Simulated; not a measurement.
**LiB: the effect of target pressure**

Crystal: LiB.

```
B Li
1.0
     4.00970    0.00000    0.00000
    -2.00485    3.47251    0.00000
     0.00000    0.00000    3.09538
B Li
2 2
Direct
  0.00000 0.00000 0.75000
  0.00000 0.00000 0.25000
  0.66667 0.33333 0.75000
  0.33333 0.66667 0.25000
```

The cell comes from a database or a generator and needn't be the stable form of this composition.

Alike in all runs:

* Program: an electronic-structure code
* Task: relaxation of cell and atoms
* Functional: PBE
* Potentials or basis: built-in PAW
* Cutoff: 420 eV (not typed: the program's choice for these potentials)
* k mesh: 6 × 6 × 7
* Occupations: fermi-dirac, width 0.05 eV
* Spin: no spin polarisation

Each run relaxes the cell or the atoms first.

```tsv
target pressure	target pressure	relaxed volume (Å³/atom)
0 GPa	-	10.83
2 GPa	2 GPa	10.49
5 GPa	5 GPa	?
```

Problem. What does the run with target pressure 5 GPa give?

Solution. Relaxed volume 10.05 Å³/atom.

Caveats: the plane-wave basis is chosen anew once the cell has moved, so the energies of steps on either side of that aren't comparable.

Run times: 3 timed runs behind this (PBE cell relaxation; inputs of 4 atoms) needed 2.1 to 3.4 s of wall time each, on 2 threads of Intel Xeon Platinum 8223CL (Skylake/Cascade Lake). The hosts were shared, so the times are rough. The program was a development build.
